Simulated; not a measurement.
# Magnetic orders of KVF3

Level of theory: DFT PBE+U, scalar-relativistic, plane waves, PAW.

```cif
data_structure
_symmetry_space_group_name_H-M 'P 1'
_symmetry_Int_Tables_number 1
_cell_length_a 4.1310
_cell_length_b 4.1310
_cell_length_c 4.1310
_cell_angle_alpha 90.000
_cell_angle_beta 90.000
_cell_angle_gamma 90.000
_cell_volume 70.50
loop_
_atom_site_label
_atom_site_type_symbol
_atom_site_fract_x
_atom_site_fract_y
_atom_site_fract_z
_atom_site_occupancy
K1 K 0.00000 0.00000 0.00000 1
V1 V 0.50000 0.50000 0.50000 1
F1 F 0.50000 0.50000 0.00000 1
F2 F 0.00000 0.50000 0.50000 1
F3 F 0.50000 0.00000 0.50000 1
```

```
plane-wave cutoff                                : 420 eV
Γ-centred k-mesh                                 : 8×8×8
occupation rule                                  : Gaussian smearing, 0.05 eV
U_eff on Löwdin-orthogonalised atomic d orbitals : V 5 eV
list of starting moments (μB, in atom order)     : 0 2 0 0 0
check for lower electronic states after the SCF  : on
```

All runs keep this geometry, which isn't relaxed for the lowest state (largest force there 0.000 eV/Å, pressure 5.6 GPa) and needn't be a stable compound; relaxing each order can shift differences of a few meV. A propagation vector, in units of the reciprocal vectors, doubles the cell, which takes an equally dense mesh. Site moments are spin moments in atom-centred spheres that scale with the neighbour distance. The states are those that the runs reached from these starts; a lower one can exist.

Problem. Starts tried: ferromagnetic; antiferromagnetic, doubled cell, propagation vector (1/2, 1/2, 1/2). Which state comes out lowest, and what are the moments?

Solution. The lowest state is antiferromagnetic, reached from the start “antiferromagnetic, doubled cell, propagation vector (1/2, 1/2, 1/2)”, with site moments (μB) V +2.25, V -2.25.

```csv
start,ends,energy above lowest (meV/atom),site moments (μB),gap on mesh (eV),P (GPa)
ferromagnetic,ferromagnetic,4.86,V +2.25,3.18,5.8
"antiferromagnetic, doubled cell, propagation vector (1/2, 1/2, 1/2)",antiferromagnetic,0.00,"V +2.25, V -2.25",3.93,5.6
```

Symmetry holds off the tilts and polar distortions that many cubic perovskites undergo.

Cost: 2 runs of about 0.67 core-minutes in all, on Intel Xeon 6975P-C (Granite Rapids) (shared hosts).